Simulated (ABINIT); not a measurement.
RbFeF3, 5 atoms in the cell. Symmetry: Pm-3m, No. 221, cubic system. The conventional cell has a = 4.221 Å, b = 4.221 Å, c = 4.221 Å, α = 90.00°, β = 90.00°, γ = 90.00°. Around Rb (site symmetry m-3m) lie 12 F at 2.98 Å. Around Fe (site symmetry m-3m) lie 6 F at 2.11 Å. F (site symmetry 4/mmm) is surrounded by 2 Fe at 2.11 Å. The cell comes from a database or a generator and needn't be the stable form of this composition.

| Property | Result |
| --- | --- |
| Program | ABINIT 10.8.3 (patched build) |
| Task | single point |
| Functional | PBE |
| Potentials or basis | JTH PAW PBE v2.0 |
| Cutoff | 707 eV |
| k mesh | 6 × 6 × 6 |
| Occupations | fermi-dirac, width 0.05 eV |
| Spin | collinear spin, ferromagnetic start |
| Starting moments | [0.0, 5.0, 0.0, 0.0, 0.0] μB |
| Fine-grid cutoff | 1306.15 eV |

Potentials or basis: JTH PAW PBE v2.0.

Command:

```bash
$ abinit run.abi > log 2>&1
```

Hardware: 1 thread of Arm Neoverse V2 (shared host).

Problem. How long does it take, and how much memory?

Solution. Run time: 3.2 min on 1 thread of Arm Neoverse V2, on a shared host, peak memory 0.24 GiB. Counts: scf iterations 20, mpi ranks 1, k points 20, bands 29, plane waves 3235.
